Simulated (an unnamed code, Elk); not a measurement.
Core levels of TlI

```xyz
2
Lattice="4.1980 0.0000 0.0000 0.0000 4.1980 0.0000 0.0000 0.0000 4.1980" Properties=species:S:1:pos:R:3 pbc="T T T"
Tl    0.0000    0.0000    0.0000
I     2.0990    2.0990    2.0990
```

Atoms are numbered in the order listed.

The conventional cell has a = 4.198 Å, b = 4.198 Å, c = 4.198 Å, α = 90.00°, β = 90.00°, γ = 90.00°. Tl (atom 1) has 8 I at 3.64 Å as nearest neighbours. I (atom 2) is surrounded by 8 Tl at 3.64 Å.

The cell is COD entry 9008795, as deposited and not checked against the literature; nothing was relaxed.

Computed with DFT, PBE, all-electron APW+lo, Dirac cores, scalar-relativistic bands in Elk 11.2.3 with local patches.

The runs use a Γ-centred 6×6×6 k mesh, Fermi–Dirac smearing of 0.0272 eV, R·Kmax = 8 on the mean sphere radius, lmax = 10, no spin polarisation; the unnamed code's LAPW agrees with Elk's plain run of this crystal within 0.15 eV in the gap (where the two part, Elk's levels and gaps are left out).

Levels are Kohn–Sham eigenvalues in eV below the valence-band top. Cores are solved by the Dirac equation on point nuclei, without Breit or QED terms; the bands are scalar-relativistic. These are initial-state values: measured binding energies are usually larger (except deep s levels of the heaviest atoms), while splittings and shifts carry over better.

I2 (sphere radius 2.60 bohr, 50.93 e inside): 1s 32954.6, 2s 5084.5, 2p1/2 4769.9, 2p3/2 4471.2, 3s 1021.06, 3p1/2 891.05, 3p3/2 834.83, 3d3/2 605.87, 3d5/2 594.05, 4s 173.90, 4p1/2 128.54, 4p3/2 117.60

Problem. List the core levels of Tl1.

Solution. 1s 85487.1, 2s 15204.0, 2p1/2 14591.7, 2p3/2 12525.6, 3s 3625.0, 3p1/2 3349.5, 3p3/2 2890.1, 3d3/2 2436.7, 3d5/2 2338.6, 4s 805.33, 4p1/2 686.70, 4p3/2 575.02, 4d3/2 381.75, 4d5/2 360.91, 4f5/2 111.44, 4f7/2 106.83, 5s 125.57.

Problem. What are the spin–orbit splittings of the core shells of Tl1?

Solution. 2p 2066.1 eV, 3p 459.4 eV, 3d 98.1 eV, 4p 111.7 eV, 4d 20.8 eV, 4f 4.6 eV.

Shifts from these values (positive: deeper below the valence-band top) under changes of the run:

```csv
change,Tl1 1s (eV),Tl1 5s (eV),I2 1s (eV),I2 4p3/2 (eV)
volume scaled by 1.04,-0.01,-0.01,-0.10,-0.11
functional revPBE,?,0.00,+1.17,+0.01
volume scaled by 0.98,+0.01,+0.01,+0.06,+0.06
volume scaled by 1.02,-0.01,-0.01,-0.05,-0.06
volume scaled by 0.96,+0.02,+0.03,+0.12,+0.12
functional LDA,-67.68,?,-36.78,-0.37
```

Problem. Give the missing entry: row "functional revPBE", column "Tl1 1s (eV)".

Solution. +2.00.

Problem. Fill in "Tl1 5s (eV)" for the row "functional LDA".

Solution. +0.12.

Wall time of the runs with 2 atoms in the input: unnamed code, 26 s. They ran on one thread of Arm Neoverse N1 or Arm Neoverse V1 (where recorded). The times give a sense of scale. Some hosts were shared, so the times are rough. The unnamed code was a development build.
